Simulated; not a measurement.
Bi on a Hf site in HfSiO4

Level of theory: PBE, collinear spin where a state has unpaired electrons to hold, scalar-relativistic; plane waves to 420 eV (PAW set soft_2), k-mesh 2×2×2.

The relaxed host crystal (Kohn–Sham gap 5.31 eV over the whole zone):

```
Hf Si O
1.0
    -3.32245    3.32245    3.00747
     3.32245   -3.32245    3.00747
     3.32245    3.32245   -3.00747
Hf Si O
2 2 8
Direct
  0.00000 0.00000 0.00000
  0.75000 0.25000 0.50000
  0.25000 0.75000 0.50000
  0.50000 0.50000 0.00000
  0.13473 0.31894 0.81579
  0.06894 0.75315 0.68421
  0.06894 0.38473 0.31579
  0.50315 0.31894 0.18421
  0.68106 0.49685 0.81579
  0.61527 0.93106 0.68421
  0.24685 0.93106 0.31579
  0.68106 0.86527 0.18421
```

Supercell of 36 atoms, rows of the matrix [[0,-1,-1],[-1,0,-1],[2,2,1]] times the cell vectors; Bi on a Hf site at (0.000, 0.000, 0.000) in fractions of the cell above. Atoms are relaxed at the host's cell; charged cells sit in a uniform background. The cell loses 1 of its 6 Hf, so this is a heavily doped crystal.

The defect was relaxed in the charges 0, -1. Distances from the Bi atom (Å), by shell of the perfect crystal:

| shell | perfect crystal | state A | state B |
| --- | --- | --- | --- |
| 4 O | 2.14 | 2.20 | 2.21 |
| 4 O | 2.28 | 2.39 | 2.46 |
| 2 Si | 3.01 | 3.06 | 3.06 |

| state | moment of the cell (μB) | moment on Bi (μB) | gap of the cell on the mesh (eV) | carriers |
| --- | --- | --- | --- | --- |
| A | 0.50 | 0.07 | 0.00 | level in the gap, partly filled |
| B | 0.00 | 0.00 | 3.06 | none in the bands |

On this mesh the host's own supercell has a gap of 5.32 eV.

Task: Which state has which charge?

Result: A has charge 0; B has charge -1.

Task: What do these numbers say about the valence and the carriers?

Result: At charge 0 a level in the gap is left partly filled; a distortion or another spin state could split it and lower the energy.

Task: Which charge does the defect take as the Fermi level crosses the gap?

Result: Charge-transition levels, with point-charge and potential-alignment terms: (0/-1) lies 1.81 eV above the valence band top. Lowest charge for a Fermi level at the valence band top: 0, at mid gap: -1, at the conduction band bottom: -1 (among the charges 0, -1). With the Fermi level at the valence band top the state -1 costs 10.43 eV, and 7.78 eV with the Fermi level at mid gap, which lies 2.65 eV above the valence band top; atoms are taken from and to the elements' standard states.

Formation energy of the neutral defect: 8.62 eV, taking atoms from and to the elements' standard states (no corrections for gases), so it belongs to those chemical potentials alone.

Relaxed cell at charge 0:

```
HfSiO4 Bi_Hf charge 0
1.0
    -6.6449    0.0000    0.0000
     0.0000   -6.6449    0.0000
     3.3225    3.3225    9.0224
Bi Hf Si O
1 5 6 24
Direct
  0.6667 0.6667 0.3333
  0.0006 0.0006 0.0013
  0.3327 0.3327 0.6654
  0.7524 0.2524 0.5048
  0.0809 0.5809 0.1619
  0.4167 0.9167 0.8333
  0.2511 0.7511 0.5023
  0.5822 0.0822 0.1644
  0.9167 0.4167 0.8333
  0.8362 0.8362 0.6725
  0.1667 0.1667 0.3333
  0.4971 0.4971 0.9942
  0.1059 0.2895 0.2118
  0.4379 0.6233 0.8758
  0.7791 0.9695 0.5583
  0.0133 0.6872 0.3744
  0.3389 0.0230 0.0460
  0.6715 0.3572 0.7143
  0.3610 0.6872 0.3744
  0.7070 0.0230 0.0460
  0.0429 0.3572 0.7143
  0.7791 0.5888 0.5583
  0.1059 0.9223 0.2118
  0.4379 0.2525 0.8758
  0.4110 0.2274 0.4548
  0.7446 0.5542 0.1084
  0.0809 0.8954 0.7909
  0.3103 0.6263 0.6207
  0.6462 0.9723 0.2923
  0.9762 0.2905 0.9523
  0.3103 0.9944 0.6207
  0.6462 0.3200 0.2923
  0.9762 0.6619 0.9523
  0.7100 0.8954 0.7909
  0.0438 0.2274 0.4548
  0.3638 0.5542 0.1084
```

Caveats: semilocal functionals make gaps too small, which shifts levels too; small supercell, so energies and levels can be off by tenths of an eV; the atoms kept the symmetry of the start, so a distorted state could lie lower.

Bi on the Hf site acts as a deep acceptor rather than a source of free holes. Replacing Hf(IV), neutral Bi is formally Bi(IV), with a half-filled 6s shell; capturing an electron gives the familiar closed-shell Bi(III), 6s². The level involved is probably the antibonding combination of Bi 6s and O 2p. This would explain why the longer Bi–O contacts stretch from 2.39 to 2.46 Å on capture while the shorter ones hardly change, and why so little of the neutral cell's moment sits on Bi. That moment, 0.50 μB, falls short of a full unpaired electron, so the neutral solution is not a clean localised Bi(IV) centre; partial occupation of both spin channels in a defect band is a likely reason.

Bi(IV) is well known to tend towards disproportionation into Bi(III) and Bi(V). Without the positive charge state, in which the 6s shell would be empty, the results cannot tell whether the neutral centre is stable at any Fermi level or is skipped altogether.

Cost: 7 of the runs behind this needed 3.5 to 98 s of wall time each (median 14 s), on 8 threads of Arm Neoverse V1. Among them: PBE single point (36 atoms), 3.5 s; PBE cell relaxation (2 runs, 12 atoms), 6.5 to 14 s each; PBE relaxation (2 runs, 36 atoms), 27 to 59 s each; PBE phonon run, 98 s. Launch command: `dft run input.yaml --threads 8 --pin off --max-ram 16384MiB --backend cpu --events-out ev --progress --plain --runs-dir out`. The times give a sense of scale, and aren't a controlled comparison. The machines were shared with other jobs. The program was a development build.
